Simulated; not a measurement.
Theory: DFT PBE, scalar-relativistic, plane waves, PAW. Settings: cutoff 420 eV, Γ-centred meshes spaced at most about 0.3 Å⁻¹, and about 0.25 Å⁻¹ or finer for metals (2π included), Gaussian smearing. No spin polarisation.

All energies are static (0 K, no zero-point motion).

Question: Order these relaxed structures of AlGaP₂ by energy, lowest first, with the energy over the lowest of them.
A.

Space group P4/mmm (No. 123). a = 3.652 Å, b = 3.652 Å, c = 5.119 Å, α = 90.00°, β = 90.00°, γ = 90.00°
| atom | site | symmetry | x | y | z |
| --- | --- | --- | --- | --- | --- |
| Al | 1d | 4/mmm | 0.5000 | 0.5000 | 0.5000 |
| Ga | 1b | 4/mmm | 0.0000 | 0.0000 | 0.5000 |
| P | 1c | 4/mmm | 0.5000 | 0.5000 | 0.0000 |
| P | 1a | 4/mmm | 0.0000 | 0.0000 | 0.0000 |

B.

Space group Amm2 (No. 38). a = 3.593 Å, b = 4.828 Å, c = 8.958 Å, α = 90.00°, β = 90.00°, γ = 90.00°
```
atom  site  symmetry       x       y       z
  Al    2b       mm2  0.5000  0.5000  0.3124
  Ga    2b       mm2  0.5000  0.0000  0.4829
   P    4d       m.. 0.0000  0.2189  0.1855
```

Answer: B (0 meV/atom), A (18 meV/atom). Counting P atoms around Al and Ga (those within 1.25 times the shortest such distance or 1.15 times the sum of covalent radii; a plus sign parts nearer from farther groups; the shortest distance is added where it is long for a bond): B has Al 4, Ga 4+4 from 2.9 Å; A has Al 2, Ga 2. B holds P–P pairs (shortest 2.11 Å); in A the shortest P–P distance is 2.58 Å, near bonding range too. Both come from invented guesses. The lowest form computed isn't among them: it has Al and Ga ordered on zinc blende sites, space group P-4m2 (No. 115), 20.9 Å³/atom, is reached from a Materials Project cell and lies 0.66 eV/atom below the best shown. Even the lowest of the cells shown lies +0.13 eV/atom against the elements.

For metals, differences of a few meV/atom aren't resolved. Cells relaxed within their symmetry can be saddle points. Some candidate types were left out of the draw beforehand, so a known form may be missing.
